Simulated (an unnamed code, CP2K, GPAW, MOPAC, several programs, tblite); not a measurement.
# MoSe2: cheap methods against density-functional theory, part 3 of 3

Aim: run MoSe2 through methods of unlike cost and see what each gets.

Several programs; a static lattice, no spin polarisation. Earlier steps stand in the parts before.

### Step 7. GLLB-SC (model potential, GPAW 26.7.0)

GLLB-SC adds a derivative discontinuity to the Kohn-Sham gap; it has no energy to relax with.

The input, run.py:

```python
import json
from ase import Atoms
from gpaw import GPAW, PW, FermiDirac

atoms = Atoms(['Mo', 'Se', 'Se'],
              cell=[[1.654156, 0.955027, 6.533155], [-1.654156, 0.955027, 6.533155], [0.0, -1.910055, 6.533155]],
              scaled_positions=[[0.6668, 0.6668, 0.6668], [0.417918, 0.417918, 0.417918], [0.248949, 0.248949, 0.248949]],
              pbc=True)
calc = GPAW(mode=PW(400), xc='GLLBSC', kpts={'size': (6, 6, 6), 'gamma': True},
            occupations=FermiDirac(0.02), maxiter=100, legacy_gpaw=True, txt='gpaw.txt')
atoms.calc = calc
res = {'energy': atoms.get_potential_energy(force_consistent=True)}
res['electrons'] = calc.get_number_of_electrons()
res['k'] = calc.get_ibz_k_points().tolist()
res['levels'] = [calc.get_eigenvalues(kpt=i).tolist() for i in range(len(res['k']))]
points = [[0.0, 0.0, 0.0], [-0.5, -0.5, -0.5], [-0.5, -0.180913, -0.819087], [-0.180913, 0.180913, -0.5], [0.0, 0.0, -0.5], [0.0, 0.340456, -0.340456], [-0.340456, 0.0, -0.659544], [-0.5, 0.0, -0.5], [0.0, 0.1875, -0.1875], [-0.162821, 0.162821, -0.5]]
bands = calc.fixed_density(kpts=points, symmetry='off', nbands=round(res['electrons']) // 2 + 6, convergence={'bands': -2}, txt='bands.txt')
res['points'] = [bands.get_eigenvalues(kpt=i).tolist() for i in range(len(points))]
homo, lumo = bands.get_homo_lumo()
potential = calc.hamiltonian.xc.response.calculate_discontinuity_potential(homo, lumo)
res['discontinuity'] = bands.hamiltonian.xc.response.calculate_discontinuity(potential)
json.dump(res, open('results.json', 'w'))
print('free energy (eV):', round(res['energy'], 5))
```

The run is started by

```
$ python run.py
```

The program printed:

```text
___ ___ ___ _ _ _
 |   |   |_  | | | |
 | | | | | . | | | |
 |__ |  _|___|_____|  26.7.0
 |___|_|

OpenMP: False

Versions:

Paths:

Git-hashes:

OMP_NUM_THREADS: 1

Input parameters:
  kpts: {gamma: True,
         size: (6, 6, 6)}
  maxiter: 100
  mode: {ecut: 400.0,
         name: pw}
  occupations: {fixmagmom: False,
                name: fermi-dirac,
                width: 0.02}
  xc: GLLBSC

System changes: positions, numbers, cell, pbc, initial_charges, initial_magmoms

Initialize ...

species:
  Mo:
    name:    Molybdenum
    id:
    Z:       42.0
    valence: 14
    core:    28
    charge:  0.0  # [|e|]
    compensation charges:
      type: gauss
      rc: 0.38  # [Å]
      lmax: 2
    cutoffs:
      filter: 2.16  # [Å]
      core: 1.42  # [Å]
    projectors
    | kind |    occ | energy [eV] | rcut [Å] |
    |------|--------|-------------|----------|
    |   4s |  2.000 |     -65.802 |    1.238 |
    |   5s |  1.000 |      -6.523 |    1.238 |
    |   4p |  6.000 |     -40.247 |    1.296 |
    |   5p |  0.000 |      -2.799 |    1.296 |
    |   4d |  5.000 |      -6.061 |    1.296 |
    |    d |        |      21.151 |    1.296 |

    Using partial waves for Mo as LCAO basis

  Se:
    name:    Selenium
    id:
    Z:       34.0
    valence: 6
    core:    28
    charge:  0.0  # [|e|]
    compensation charges:
      type: gauss
      rc: 0.27  # [Å]
      lmax: 2
    cutoffs:
      filter: 1.77  # [Å]
      core: 2.61  # [Å]
    projectors
    | kind |    occ | energy [eV] | rcut [Å] |
    |------|--------|-------------|----------|
    |   4s |  2.000 |     -19.929 |    0.847 |
    |   4p |  4.000 |      -9.440 |    1.005 |
    |    s |        |       7.282 |    0.847 |
    |    p |        |      17.771 |    1.005 |
    |    d |        |       0.000 |    0.847 |

    Using partial waves for Se as LCAO basis

Reference energy: -242189.589050  # eV

Spin-paired calculation

Convergence criteria:
 Maximum [total energy] change in last 3 cyles: 0.0005 eV / valence electron
 Maximum integral of absolute [dens]ity change: 0.0001 electrons / valence electron
 Maximum integral of absolute [eigenst]ate change: 4e-08 eV^2 / valence electron
 Maximum number of scf [iter]ations: 100
 (Square brackets indicate name in SCF output, whereas a 'c' in
 the SCF output indicates the quantity has converged.)

Symmetries present (total): 2

  ( 1  0  0)  ( 0  1  0)
  ( 0  1  0)  ( 1  0  0)
  ( 0  0  1)  ( 0  0  1)

216 k-points: 6 x 6 x 6 Monkhorst-Pack grid + [1/12,1/12,1/12]
68 k-points in the irreducible part of the Brillouin zone
       k-points in crystal coordinates                weights
   0:     0.00000000    0.00000000    0.00000000          1/216
   1:     0.00000000    0.00000000    0.16666667          2/216
   2:     0.00000000    0.00000000    0.33333333          2/216
   3:     0.00000000    0.00000000    0.50000000          1/216
   4:     0.16666667   -0.16666667    0.00000000          2/216
   5:     0.16666667   -0.16666667    0.16666667          4/216
   6:     0.16666667   -0.16666667    0.33333333          4/216
   7:     0.16666667   -0.16666667    0.50000000          2/216
   8:     0.16666667    0.00000000   -0.33333333          4/216
   9:     0.16666667    0.00000000   -0.16666667          4/216
          ...
  67:     0.50000000    0.50000000    0.50000000          1/216

Wave functions: Plane wave expansion
  Cutoff energy: 400.000 eV
  Number of coefficients (min, max): 1112, 1173
  Pulay-stress correction: 0.000000 eV/Ang^3 (de/decut=0.000000)
  Using FFTW library
  ScaLapack parameters: grid=1x1, blocksize=None
  Wavefunction extrapolation:
    Improved wavefunction reuse through dual PAW basis

Occupation numbers: Fermi-Dirac:
  width: 0.0200  # eV

Eigensolver
   Davidson(niter=2)

Densities:
  Coarse grid: 32*32*32 grid
  Fine grid: 64*64*64 grid
  Total Charge: 0.000000

Density mixing:
  Method: separate
  Backend: msr1
  Linear mixing parameter: 0.05
  old densities: 10
  Width of damping distribution: 1.1
  Damping of long wavelength oscillations: 20

Hamiltonian:
  XC and Coulomb potentials evaluated on a 64*64*64 grid
  Using the GLLBSC Exchange-Correlation functional
  External potential:
    NoExternalPotential

XC parameters: GLLBSC functional being used consists of
  -----------------------------------------------------------------------
  | Weight | Module     | Description                                   |
  -----------------------------------------------------------------------
  |  1.000 | SCREENING  | GGA_X_PBE_SOL with 2 nearest neighbor stencil |
  |  1.000 | RESPONSE   | eps=0.0500 eV                                 |
  |  1.000 | XC         | GGA_C_PBE_SOL with 2 nearest neighbor stencil |
  -----------------------------------------------------------------------

Total number of cores used: 1

Number of atoms: 3
Number of atomic orbitals: 21
Number of bands in calculation: 20
Number of valence electrons: 26
Bands to converge: occupied

... initialized

Initializing position-dependent things.

Density initialized from atomic densities
Creating initial wave functions:
  20 bands from LCAO basis set

       Mo

       Se

       Se

Atomic positions and initial magnetic moments

Positions:
   0 Mo     0.000000   -0.000001   13.068923    ( 0.0000,  0.0000,  0.0000)
   1 Se    -0.000000   -0.000000    8.190969    ( 0.0000,  0.0000,  0.0000)
   2 Se    -0.000000   -0.000000    4.879267    ( 0.0000,  0.0000,  0.0000)

Unit cell:
           periodic     x           y           z      points  spacing
  1. axis:    yes    1.654156    0.955027    6.533155    32     0.0886
  2. axis:    yes   -1.654156    0.955027    6.533155    32     0.0886
  3. axis:    yes    0.000000   -1.910055    6.533155    32     0.0886

  Lengths:   6.806645   6.806645   6.806646
  Angles:   28.129789  28.129789  28.129791

Effective grid spacing dv^(1/3) = 0.1236

iter:   1   -24.575393
iter:   2   -23.767752   -0.43  -1.15
iter:   3   -22.499773   -1.01  -1.14
iter:   4   -22.357560   -2.03  -1.49
iter:   5   -22.170546   -2.63  -1.61
iter:   6   -22.096596   -3.04  -1.75
iter:   7   -22.082733   -3.46  -2.13
iter:   8   -22.092376   -3.75  -2.21
iter:   9   -22.091607c  -4.88  -2.92
iter:  10   -22.090560c  -5.58  -3.08
iter:  11   -22.090191c  -5.43  -3.12
iter:  12   -22.091675c  -5.82  -3.40
iter:  13   -22.091455c  -6.85  -4.28c
iter:  14   -22.091376c  -7.87c -4.54c

Converged after 14 iterations.

Dipole moment: (-0.000000, 0.000004, -9.440458) |e|*Ang

Energy contributions relative to reference atoms: (reference = -242189.589050)

Kinetic:        +63.899781
Potential:      -65.630197
External:        +0.000000
XC:             -20.263641
Entropy (-ST):   -0.000000
Local:           -0.097320
SIC:             +0.000000
--------------------------
Free energy:    -22.091376
Extrapolated:   -22.091376

GLLBSC response reference energy: 7.06032 eV (from HOMO)

Showing only first 2 kpts
 Kpt  Band  Eigenvalues  Occupancy
  0    11      6.06307    2.00000
  0    12      6.21109    2.00000
  0    13      9.58009    0.00000
  0    14      9.58011    0.00000

  1    11      6.00613    2.00000
  1    12      6.28813    2.00000
  1    13      8.73731    0.00000
  1    14      9.43200    0.00000

Fermi level: 7.72726

Gap: 1.063 eV
Transition (v -> c):
  (s=0, k=67, n=12, [0.50, 0.50, 0.50]) -> (s=0, k=9, n=13, [0.17, 0.00, -0.17])
Direct/indirect transitions are different
Direct gap: 1.440 eV
Transition at: (s=0, k=7, n=12, [0.17, -0.17, 0.50])

free energy (eV): -22.09138
```

Kohn-Sham gap 1.02 eV; with the derivative discontinuity of 0.40 eV the gap is 1.42 eV.

### Step 8. r2SCAN (plane waves, the unnamed code)

The input, input.yaml:

```yaml
crystal:
  lattice:
    - [1.6541558725, 0.9550273383, 6.5331553171]
    - [-1.6541558725, 0.9550273383, 6.5331553171]
    - [0.0, -1.9100546766, 6.5331553171]
  atoms:
    - { symbol: Mo, position: [0.6667997076, 0.6667997076, 0.6667997076] }
    - { symbol: Se, position: [0.4179179828, 0.4179179828, 0.4179179828] }
    - { symbol: Se, position: [0.2489493096, 0.2489493096, 0.2489493096] }
kpoints:
  mp_grid: { grid: [10, 10, 10] }
  band_path:
    path:
      - [0.0, 0.0, 0.0]
      - [-0.5, -0.5, -0.5]
      - [-0.5, -0.180912714, -0.819087286]
      - [-0.180912714, 0.180912714, -0.5]
      - [0.0, 0.0, -0.5]
      - [0.0, 0.340456357, -0.340456357]
      - [-0.340456357, 0.0, -0.659543643]
      - [-0.5, 0.0, -0.5]
      - [0.0, 0.1875, -0.1875]
      - [-0.1628214426, 0.1628214426, -0.5]
    npoints: 1
hamiltonian:
  xc: r2scan
scf:
  occupations: { method: fixed }
  n_extra_bands: 4
output:
  forces: true
  stress: true
  eigenvalues: true
```

The run is started by

```
$ dft run input.yaml --threads 2 --pin off --max-ram 2764MiB --backend cpu --events-out ev --progress --plain --runs-dir out
```

The program printed, cut to the lines that bear on the results:

```text
Warning: RAYON_NUM_THREADS=2 ignored (pool sized by the plan → 2); use --threads N
[...]
scf.n_extra_bands = 4 over 23 filled bands (N_el = 46.0): the run solves 27 bands
[...]
[... 1 set-up line as earlier in the session ...]
Pseudopotential: Mo, paw, valence charge 14, recommended cutoff 500 eV (meta_gga), Mo.paw
Pseudopotential: Se, paw, valence charge 16, recommended cutoff 500 eV (meta_gga), Se.paw
Functional definition: r2SCAN
[...]
Crystal: 3 atoms, lattice volume = 61.925 Å³
[...]
Fermi energy:    11.901072 eV
[...]
--- Forces (eV/Å), atoms counted from 1 ---
  atom   1  Mo     0.00000000    -0.00000000    -0.00075151
  atom   2  Se     0.00000000     0.00000000    -0.04297850
  atom   3  Se    -0.00000000    -0.00000000     0.04369987
[...]
--- Stress (GPa, compression-positive) ---
        1.246594       0.000000       0.000000
        0.000000       1.246594      -0.000000
       -0.000000      -0.000000       1.126179
  P = ⅓ Tr σ = 1.2065 GPa (12.065 kbar)
--- Band table (eV; the first three rows and the last of 116) ---
[... band rows left out ...]
[...]
```

It took 23 s on 2 threads of Arm Neoverse V1, shared host; peak memory 0.54 GiB.

Gap 1.02 eV; pressure 1.2 GPa.

### Step 9. The ladder

Run the same way but not shown above: PM7, PBE/SZV, PBE.

Gap and time are those of the single point on the reference cell; the volume comes from each method's relaxation, or else from its energy curve; the modulus is at fixed shape. Times are rough (shared host). GLLB-SC's gap includes its derivative discontinuity.

```
           method                 kind  gap (eV)  volume (Å³/atom)  B₀ (GPa)  atoms computed  CPU time
              PM7       semi-empirical         –                 –         –              81         –
GFN1-xTB (tblite)        tight binding      1.34             21.92        71              81         –
GFN2-xTB (tblite)        tight binding      1.27             21.00        72              81         –
         PBE/DZVP          small basis      0.91             21.25       117               3         –
  PBE/single-zeta          small basis      1.00                 –         –               3         –
          PBE/SZV          small basis      0.66                 –         –               3         –
       coarse PBE  low cutoff and mesh      0.92             21.05       128               3       2 s
          GLLB-SC      model potential      1.42                 –         –               3         –
              PBE          plane waves      0.90                 –         –               3      19 s
           r2SCAN          plane waves      1.02                 –         –               3      46 s
```

### Step 10. Results

The summary covers parts 1 to 3.

```
                                      quantity                                           value
                                        r2SCAN                                     gap 1.02 eV
gap: nearest and farthest of the other methods  PBE/single-zeta (-0.01 eV), GLLB-SC (+0.40 eV)
```

What this shows: For the gap, of the 7 methods compared (full PBE left aside), PBE/single-zeta comes nearest to r2SCAN and GLLB-SC is farthest. A minimal basis or a coarse cutoff and mesh shifts results by its own error, so closeness to r2SCAN can be chance. Cluster runs see only the k-points that fold onto the zone centre, so their gaps can miss the band edges. GLLB-SC is compared with its derivative discontinuity added. PM7 ended in an unphysical state and is left out of the comparison. No r2SCAN modulus is at hand, so moduli aren't ranked. r2SCAN is a yardstick, not the truth: it usually gives gaps below the measured ones.
